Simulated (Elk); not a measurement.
## Magneto-optics of TiCo (Pm-3m)

```
Ti Co
1.0
     2.98611    0.00000    0.00000
     0.00000    2.98611    0.00000
     0.00000    0.00000    2.98611
Ti Co
1 1
Direct
  0.00000 0.00000 0.00000
  0.50000 0.50000 0.50000
```

Geometry: a structure from the Materials Project; nothing is relaxed.

Functional, mesh and filling: LDA, 11×11×11 k mesh, Fermi–Dirac smearing of 0.03 eV. Elk is version 11.2.3 with local patches, all-electron APW+lo. Site moments are integrated in spheres about the atoms. Seed fields start moments on Co2↑.

Spin–orbit coupling is on, with moments along z. The ground state is converged again, to looser thresholds, on a 17×17×17 mesh, where the moments are read and the optical conductivity of independent particles is summed with a Lorentzian width of 0.4 eV and a Drude term of the same width. θ + iε = −σxy/(σxx √(1 + 4πiσxx/ω)) for light along z, polarised along x, and the spin magnetisation along +z, which has the majority spins' angular momentum along −z.

```json
{"ħω (eV)": "0.40", "rotation θ (°)": "+0.010", "ellipticity ε (°)": "-0.002", "Re σxx (10¹⁵ s⁻¹)": "6.70", "ω Im σxy (10³⁰ s⁻²)": "-0.010"}
{"ħω (eV)": "0.70", "rotation θ (°)": "+0.013", "ellipticity ε (°)": "+0.009", "Re σxx (10¹⁵ s⁻¹)": "4.80", "ω Im σxy (10³⁰ s⁻²)": "-0.010"}
{"ħω (eV)": "1.00", "rotation θ (°)": "+0.008", "ellipticity ε (°)": "+0.013", "Re σxx (10¹⁵ s⁻¹)": "4.09", "ω Im σxy (10³⁰ s⁻²)": "-0.008"}
{"ħω (eV)": "1.30", "rotation θ (°)": "+0.002", "ellipticity ε (°)": "+0.025", "Re σxx (10¹⁵ s⁻¹)": "4.13", "ω Im σxy (10³⁰ s⁻²)": "-0.013"}
{"ħω (eV)": "1.60", "rotation θ (°)": "-0.016", "ellipticity ε (°)": "+0.021", "Re σxx (10¹⁵ s⁻¹)": "4.67", "ω Im σxy (10³⁰ s⁻²)": "-0.009"}
{"ħω (eV)": "1.90", "rotation θ (°)": "-0.014", "ellipticity ε (°)": "+0.010", "Re σxx (10¹⁵ s⁻¹)": "5.57", "ω Im σxy (10³⁰ s⁻²)": "-0.002"}
{"ħω (eV)": "2.20", "rotation θ (°)": "-0.012", "ellipticity ε (°)": "+0.015", "Re σxx (10¹⁵ s⁻¹)": "6.66", "ω Im σxy (10³⁰ s⁻²)": "-0.013"}
{"ħω (eV)": "2.49", "rotation θ (°)": "-0.027", "ellipticity ε (°)": "+0.018", "Re σxx (10¹⁵ s⁻¹)": "7.53", "ω Im σxy (10³⁰ s⁻²)": "+0.013"}
{"ħω (eV)": "2.79", "rotation θ (°)": "-0.044", "ellipticity ε (°)": "-0.001", "Re σxx (10¹⁵ s⁻¹)": "7.52", "ω Im σxy (10³⁰ s⁻²)": "+0.098"}
{"ħω (eV)": "3.09", "rotation θ (°)": "-0.026", "ellipticity ε (°)": "-0.030", "Re σxx (10¹⁵ s⁻¹)": "7.32", "ω Im σxy (10³⁰ s⁻²)": "+0.102"}
{"ħω (eV)": "3.39", "rotation θ (°)": "-0.001", "ellipticity ε (°)": "-0.019", "Re σxx (10¹⁵ s⁻¹)": "7.50", "ω Im σxy (10³⁰ s⁻²)": "+0.027"}
{"ħω (eV)": "3.69", "rotation θ (°)": "-0.009", "ellipticity ε (°)": "-0.004", "Re σxx (10¹⁵ s⁻¹)": "7.75", "ω Im σxy (10³⁰ s⁻²)": "+0.035"}
{"ħω (eV)": "3.99", "rotation θ (°)": "-0.016", "ellipticity ε (°)": "-0.019", "Re σxx (10¹⁵ s⁻¹)": "7.73", "ω Im σxy (10³⁰ s⁻²)": "+0.069"}
{"ħω (eV)": "4.29", "rotation θ (°)": "+0.003", "ellipticity ε (°)": "-0.024", "Re σxx (10¹⁵ s⁻¹)": "6.91", "ω Im σxy (10³⁰ s⁻²)": "-0.019"}
{"ħω (eV)": "4.59", "rotation θ (°)": "+0.011", "ellipticity ε (°)": "-0.012", "Re σxx (10¹⁵ s⁻¹)": "5.74", "ω Im σxy (10³⁰ s⁻²)": "-0.045"}
{"ħω (eV)": "4.89", "rotation θ (°)": "+0.009", "ellipticity ε (°)": "-0.006", "Re σxx (10¹⁵ s⁻¹)": "4.76", "ω Im σxy (10³⁰ s⁻²)": "-0.031"}
{"ħω (eV)": "5.19", "rotation θ (°)": "+0.009", "ellipticity ε (°)": "-0.003", "Re σxx (10¹⁵ s⁻¹)": "4.07", "ω Im σxy (10³⁰ s⁻²)": "-0.023"}
{"ħω (eV)": "5.49", "rotation θ (°)": "+0.008", "ellipticity ε (°)": "+0.003", "Re σxx (10¹⁵ s⁻¹)": "3.56", "ω Im σxy (10³⁰ s⁻²)": "-0.013"}
{"ħω (eV)": "5.79", "rotation θ (°)": "+0.001", "ellipticity ε (°)": "+0.006", "Re σxx (10¹⁵ s⁻¹)": "3.13", "ω Im σxy (10³⁰ s⁻²)": "+0.005"}
{"ħω (eV)": "6.09", "rotation θ (°)": "-0.001", "ellipticity ε (°)": "+0.003", "Re σxx (10¹⁵ s⁻¹)": "2.91", "ω Im σxy (10³⁰ s⁻²)": "+0.005"}
{"ħω (eV)": "6.39", "rotation θ (°)": "-0.003", "ellipticity ε (°)": "+0.001", "Re σxx (10¹⁵ s⁻¹)": "2.92", "ω Im σxy (10³⁰ s⁻²)": "+0.006"}
{"ħω (eV)": "6.68", "rotation θ (°)": "-0.002", "ellipticity ε (°)": "-0.003", "Re σxx (10¹⁵ s⁻¹)": "2.80", "ω Im σxy (10³⁰ s⁻²)": "+0.002"}
{"ħω (eV)": "6.98", "rotation θ (°)": "+0.002", "ellipticity ε (°)": "-0.004", "Re σxx (10¹⁵ s⁻¹)": "2.58", "ω Im σxy (10³⁰ s⁻²)": "-0.005"}
```

What spin and orbital moments go with this spectrum?

Site moments (μB): Ti1 0.00, Co2 0.34. Cell moment 0.32 μB. Orbital moments in the spheres (μB, signed like the spin moments): Ti1 +0.002, Co2 +0.015.

Elk makes no search for lower states. An unnamed-code run of the same cell ends with similar spin moments, but no second code checked the orbital moments or the optical spectrum, which moves with the basis, the empty states and the mesh. The magnetic state is the one that this cell and start allow. It needn't be the compound's measured order, which may need a larger cell or be absent.

Timing: the Elk run behind this (2 atoms in its input) took 10 min (wall time) on 2 threads of Intel Xeon Platinum 8259CL (Skylake/Cascade Lake). The command was `OMP_NUM_THREADS=2 elk`. The host was shared, so the time is rough.
